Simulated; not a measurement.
Crystal: MoS2.

```
CELL_PARAMETERS angstrom
1.58000 0.91221 6.15000
-1.58000 0.91221 6.15000
0.00000 -1.82443 6.15000
ATOMIC_POSITIONS crystal
Mo 0.00000 0.00000 0.00000
S 0.41700 0.41700 0.41700
S 0.25000 0.25000 0.25000
```

Measurements of this composition are mostly on another form, of space group No. 194.

```yaml
Program: an electronic-structure code
Task: relaxation of cell and atoms
Functional: revPBE
Potentials_or_basis: built-in PAW
Cutoff: "420 eV (not typed: the program's choice for these potentials)"
k_mesh: 10 × 10 × 10
Occupations: fermi-dirac, width 0.05 eV
Spin: no spin polarisation
```

At the start: volume 17.73 Å³/atom.

Task: Where does the relaxation end?

Result: It ends after 21 steps and the volume is 25.99 Å³/atom (+46.6 %); space group R3m (No. 160, to 0.05 Å).

Step by step:
```csv
step,energy change (eV),largest force (eV/Å),volume (Å³)
1,0.0000,0.5712,53.18
2,-0.0854,0.1403,58.31
3,-0.1184,0.0201,60.03
4,-0.1359,0.0360,62.33
5,-0.1406,0.0137,64.54
6,-0.1406,0.0099,64.67
7,-0.1407,0.0002,64.62
8,-0.1503,0.0023,64.62
9,-0.1558,0.0030,66.44
10,-0.1606,0.0170,69.16
11,-0.1621,0.0173,70.90
12,-0.1619,0.0668,72.80
13,-0.1622,0.0006,72.69
14,-0.1623,0.0010,72.49
15,-0.1644,0.0010,72.49
16,-0.1649,0.0075,73.74
17,-0.1651,0.0545,76.38
18,-0.1653,0.0127,76.76
19,-0.1652,0.0075,77.82
20,-0.1652,0.0004,77.96
21,-0.1659,0.0004,77.96
```

Final structure:
```
Mo S
1.0
     1.60167    0.92472    8.77225
    -1.60167    0.92472    8.77225
     0.00000   -1.84945    8.77225
Mo S
1 2
Direct
  0.00011 0.00011 0.00011
  0.39286 0.39286 0.39286
  0.27403 0.27403 0.27403
```

Caveat: the volume moved by over 15 %; the plane-wave basis is chosen anew once the cell has moved, so the energies of steps on either side of that aren't comparable; the volume moved by +47 % from the deposited cell, more than functionals usually miss; the PAW data sets come from PBE, with cores solved anew for the run's functional, which leaves a small shift of forces and pressure.

The revPBE cell relaxation behind this (3 atoms in its input) took 4.6 min on 2 threads of Intel Xeon at 2.5 GHz (Skylake/Cascade Lake), with a peak memory of 0.55 GiB. The command was `dft run input.yaml --threads 2 --pin off --max-ram 5632MiB --backend cpu --events-out ev --progress --plain --runs-dir out`. The host was shared, so the time is rough. The program was a development build.
